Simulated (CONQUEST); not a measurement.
## TlInTe2 under changes of volume

One of the cells (32.279 Å³/atom); the others are scaled copies at fixed shape and fractional positions:

```
Tl Te In
1.0
     7.18550    0.00000    0.00000
     0.00000    8.47800    0.00000
     0.00000    0.00000    8.47800
Tl Te In
4 8 4
Cartesian
  1.7964 4.2390 4.2390
  5.3891 0.0000 0.0000
  1.7964 0.0000 0.0000
  5.3891 4.2390 4.2390
  0.0000 5.7650 6.9520
  3.5928 1.5260 2.7130
  0.0000 6.9520 2.7130
  3.5928 2.7130 6.9520
  0.0000 2.7130 1.5260
  3.5928 6.9520 5.7650
  0.0000 1.5260 5.7650
  3.5928 5.7650 1.5260
  1.7964 4.2390 0.0000
  5.3891 0.0000 4.2390
  1.7964 0.0000 4.2390
  5.3891 4.2390 0.0000
```

- Program: CONQUEST 1.3
- Functional: PBE
- Potentials or basis: PseudoDojo NC PBE, DZP, grid of 72 × 80 × 80 points
- k mesh: 4 × 3 × 3
- Occupations: fermi-dirac, width 0.05 eV
- Spin: no spin polarisation

```csv
volume (Å³/atom),energy over the lowest point (meV/atom),pressure (GPa),gap on the mesh (eV),largest force (eV/Å)
30.343,?,?,?,?
30.988,52.31,5.1,0.60,0.807
31.634,34.07,4.0,0.65,0.647
32.279,20.24,3.0,0.69,0.488
32.925,10.27,2.0,0.74,0.335
33.570,3.57,1.3,0.78,0.208
34.216,0.00,0.5,0.81,0.082
```

What does the run at 30.343 Å³/atom give?

Energy over the lowest point 75.49 meV/atom; pressure 6.4 GPa; gap on the mesh 0.54 eV; largest force 1.004 eV/Å.

Worked out: A Birch-Murnaghan fit of order 3 (a polynomial in V^(-2/3)) to the other rows has its minimum at 34.80 Å³/atom, just outside them, with B0 = V·E''(V) = 32 GPa and B' = 5.8 at fixed shape and positions, which overstates the stiffness. It gives 75.42 meV/atom at 30.343 Å³/atom, against the run's 75.49, and -dE/dV = 6.4 GPa, against 6.4. A straight line through the other rows of the gap, of slope 2.15 eV per unit of ln V, extrapolates to 0.56 eV, against the run's 0.54.

Energies are extrapolated to zero smearing.

Caveats: spin-orbit coupling is left out, which as a rule narrows the gap of such compounds by several tenths of an eV; an odd mesh through Γ misses points on the zone boundary, where band edges often lie; the basis of atomic orbitals isn't converged, which shifts pressures, moduli and gaps; forces of over 1 eV/Å show positions far from the minimum, so gaps and moduli don't describe the material at rest (some runs).

Cost: 7 timed runs behind this (PBE equation of state) took 2.9 to 3.6 min of wall time each (median 3.2 min), on one thread of Intel Xeon 6975P-C (Granite Rapids). Launch command: `OMP_NUM_THREADS=1 Conquest`. The hosts were shared with other jobs, which can slow a run.
